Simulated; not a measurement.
Strain and the gap of HfSeS (P3m1)

HfSeS (P3m1) from a database structure, relaxed with r2SCAN+rVV10 in a plane-wave code. The symmetry is P3m1 (No. 156, trigonal); conventional cell a = 3.690 Å, c = 6.049 Å, 23.78 Å³ an atom. Hf has 3 S at 2.54 Å and 3 Se at 2.67 Å; Se has 3 Hf at 2.67 Å; S has 3 Hf at 2.54 Å.

The axes x, y and z are those of this cell:
```
Hf Se S
1.0
     3.69017    0.00000    0.00000
    -1.84508    3.19578    0.00000
     0.00000    0.00000    6.04863
Hf Se S
1 1 1
Direct
  0.66667 0.33333 0.98787
  0.00000 0.00000 0.25352
  0.33333 0.66667 0.75861
```

Unstrained: PBE gives an indirect gap of 0.702 eV, from Γ to L; the least direct gap is 1.609 eV at Γ. The r2SCAN gap is indirect, 1.030 eV (Γ to L), below the direct gap of 1.931 eV at Γ. HSE06 gives an indirect gap of 1.430 eV, from Γ to L; the least direct gap is 2.452 eV at Γ. Meshes: PBE 12×12×4, r2SCAN 12×12×4, HSE06 6×6×4. Strains are changes of length per length. After each strain the atoms were relaxed again with r2SCAN+rVV10 within the symmetry that the strain leaves, so tilts or polar shifts that break it weren't tested; points keep the names that they have in the unstrained zone. Calculated for a static, non-magnetic cell.

Changes of the least gap in eV (an overlap counts as a negative gap):
```csv
strain,volume change (%),space group,PBE,r2SCAN,HSE06
uniaxial +1.92 % along x,+1.9,Cm,+0.062,+0.063,+0.072
isotropic +4.57 % on every length,+14.3,P3m1,+0.517,+0.514,+0.598
"epitaxial -2.05 % in the xy plane, free normal strain +1.02 %",-3.1,P3m1,-0.311,-0.325,-0.353
uniaxial -0.72 % along y,-0.7,Cm,-0.080,-0.084,-0.090
```

Uniaxial +1.92 % along x, other directions held. HSE06: the gap goes from 1.430 to 1.502 eV (+0.072 eV); with r2SCAN the top three valence levels at Γ, grouped 2+1 from the top over 132 meV, become 1+1+1 over 120 meV. Stress change with PBE, compression positive: xx -2.35, yy -0.51, zz -0.26, yz +0.08 GPa.

Isotropic +4.57 % on every length. HSE06: the gap goes from 1.430 to 2.028 eV (+0.598 eV); the edges go from Γ → L to Γ–K (0.22) → L; with r2SCAN the top three valence levels at Γ, grouped 2+1 from the top over 132 meV, become 1+2 over 9 meV. Stress change with PBE, compression positive: xx -5.94, yy -5.94, zz -1.77 GPa.

Epitaxial -2.05 % in the xy plane, free normal strain +1.02 %. HSE06: the gap goes from 1.430 to 1.077 eV (-0.353 eV); with r2SCAN the top three valence levels at Γ, grouped 2+1 from the top over 132 meV, become 2+1 over 397 meV. Stress change with PBE, compression positive: xx +3.35, yy +3.35, zz +0.22 GPa.

Uniaxial -0.72 % along y, other directions held. HSE06: the gap goes from 1.430 to 1.340 eV (-0.090 eV); with r2SCAN the top three valence levels at Γ, grouped 2+1 from the top over 132 meV, become 1+1+1 over 188 meV. Stress change with PBE, compression positive: xx +0.21, yy +0.95, zz +0.11, yz +0.03 GPa.

No spin-orbit coupling is included; it can move band edges with weight on the heavy atoms by tenths of an eV.

Where an edge lies off the special points, it is a point of the mesh or the k point where a search put PBE's edge or least direct gap, reused for the other functionals, whose own edges may lie a little apart.

The meshes of the hybrids are coarse, so their gaps aren't converged to the digits shown.

The splittings at Γ are without spin-orbit coupling, which regroups them where it is of like size or larger.

Wall times with 3 atoms in the input: PBE single point (5 runs), 4.3 to 12 s each; r2SCAN single point (5 runs), 11 to 22 s each; HSE06 single point (5 runs), 77 s to 2.2 min each. They ran on 4 threads of Arm Neoverse V1. Launch command: `dft run input.yaml --threads 4 --pin off --max-ram 4608MiB --backend cpu --events-out ev --progress --plain --runs-dir out`. Each time covers all that its run computed. The hosts were shared, so the times are rough. The program was a development build.
